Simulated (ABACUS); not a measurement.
KNbO3:

```
CELL_PARAMETERS angstrom
4.02918 0.00000 0.00000
0.00000 4.02918 0.00000
0.00000 0.00000 4.02918
ATOMIC_POSITIONS crystal
Nb 0.50000 0.50000 0.50000
K 0.00000 0.00000 0.00000
O 0.50000 0.50000 0.00000
O 0.50000 0.00000 0.50000
O 0.00000 0.50000 0.50000
```

Measurements of this composition are mostly on another form, of space group No. 38.

Base run:

| Property | Result |
| --- | --- |
| Program | ABACUS 3.10.1 |
| Functional | PBE |
| Potentials or basis | PseudoDojo NC SR 0.4.1 PBE standard |
| Cutoff | 1361 eV |
| Density cutoff | 5442 eV |
| Basis | TZDP LCAO (the cutoffs set its grid) |
| k mesh | 7 × 7 × 7 |
| Occupations | fermi-dirac, width 0.05 eV |
| Spin | no spin polarisation |

Its results: band gap on the k mesh 1.55 eV, indirect (least direct gap 2.16 eV); pressure -0.1 GPa.

**Question.** The run is repeated on the same cell with these changes: basis from TZDP LCAO (the cutoffs set its grid) to DZP LCAO (the cutoffs set its grid). What comes out?

**Answer.** Band gap on the k mesh 1.46 eV, indirect (least direct gap 2.13 eV); pressure 0.7 GPa.

Caveats: the atomic orbitals were generated for these runs and aren't a published set; an odd mesh through Γ misses points on the zone boundary, where band edges often lie; the basis of atomic orbitals isn't converged, which shifts pressures, moduli and gaps.

Time and hardware: of two timed runs behind this (PBE single point; inputs of 5 atoms), the shorter took 8.1 s of wall time and the longer 20 s, on 4 MPI ranks of Intel Xeon 6975P-C (Granite Rapids). Launch command: `OMP_NUM_THREADS=1 mpirun -np 4 abacus > log`. The hosts were shared with other jobs.
